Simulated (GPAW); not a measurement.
## MnAlGe: equation of state with LDA

The system is MnAlGe.

```
Ge Mn Al
1.0
     3.91400    0.00000    0.00000
     0.00000    3.91400    0.00000
     0.00000    0.00000    5.93300
Ge Mn Al
2 2 2
Direct
  0.00000 0.50000 0.72000
  0.50000 0.00000 0.28000
  0.50000 0.50000 0.00000
  0.00000 0.00000 0.00000
  0.00000 0.50000 0.27300
  0.50000 0.00000 0.72700
```

- Program: GPAW 26.7.0
- Task: equation of state
- Functional: LDA
- Potentials or basis: the program's PAW data sets (release 1.2.1) made for this functional
- Cutoff: 600 eV
- Basis: pw
- k mesh: 5 × 5 × 3
- Occupations: fermi-dirac, width 0.05 eV
- Spin: collinear spin, ferromagnetic start
- Starting moments: [0.0, 0.0, 4.0, 4.0, 0.0, 0.0] μB
- Maxiter: 150
- Eos scales: [0.94, 0.96, 0.98, 1.0, 1.02, 1.04, 1.06]

```yaml
Equilibrium_volume: "14.10 Å³/atom (rough: see the caveat)"
Bulk_modulus_at_fixed_shape_and_positions: 151 GPa (rough)
```

Energy against volume, from the lowest point:
| volume (Å³/atom) | energy (meV/atom) |
| --- | --- |
| 14.239 | 0.00 |
| 14.542 | 5.63 |
| 14.845 | 16.36 |
| 15.148 | 31.67 |
| 15.451 | 51.06 |
| 15.754 | 74.07 |
| 16.057 | 100.21 |

Run time: 11 min on 1 thread of Arm Neoverse V1 (shared host), peak memory 0.46 GiB.

Caveat: the minimum lies near or beyond the end of the volumes run; the cell was scaled at fixed shape and fractional positions, which overstates the stiffness of a crystal with free parameters, most of all of layers and chains.
